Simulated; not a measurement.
**A run on Al2O3 that went wrong**

Someone meant to compute Al2O3 with PBE, plane waves and PAW and wrote this input.

```yaml
crystal:
  lattice:
    - [1.500843248, 0.8665122532, 5.76671378]
    - [-1.500843248, 0.8665122532, 5.76671378]
    - [0.0, -1.7330245065, 5.76671378]
  atoms:
    - { symbol: Al, position: [0.80706128, 0.80706128, 0.80706128] }
    - { symbol: Al, position: [0.30673961, 0.30673961, 0.30673961] }
    - { symbol: O, position: [0.97182741, 0.97182741, 0.97182741] }
    - { symbol: O, position: [0.41787587, 0.41787587, 0.41787587] }
    - { symbol: O, position: [0.19349481, 0.19349481, 0.19349481] }
basis:
  ecutwfc: 420
kpoints:
  mp_grid: { grid: [12, 12, 12] }
hamiltonian:
  xc: pbe
  hubbard: { sites: [{ species: Fe, l: d, u_eff: 4.0 }] }
scf:
  occupations: { method: gaussian, width: 0.02 }
output:
  forces: true
  stress: true
  eigenvalues: true
```

Command:

```bash
dft run input.yaml --threads 1 --pin off --max-ram 2560MiB --backend cpu --events-out ev --progress --plain --runs-dir out
```

From the log:

```text
Error: inconsistent input (hamiltonian.hubbard.sites[].species, crystal.atoms): hamiltonian.hubbard: Fe is not a species of this cell
```

Task: Why did this happen?

Result: The fault is a Hubbard U on a species that isn't in the cell. The entry names no atom of the cell. The cure is the entry removed.

Fix:

```diff
 hamiltonian:
-  hubbard: { sites: [{ species: Fe, l: d, u_eff: 4.0 }] }
```

The mended run converges, with a pressure of 7.67 GPa, a largest force of 0.078 eV/Å.

The mended run took 15 s on 1 thread of Intel(R) Xeon(R) Processor @ 2.70GHz, on a shared host, peak memory 0.46 GiB.

This form isn't the usual stable structure of the compound.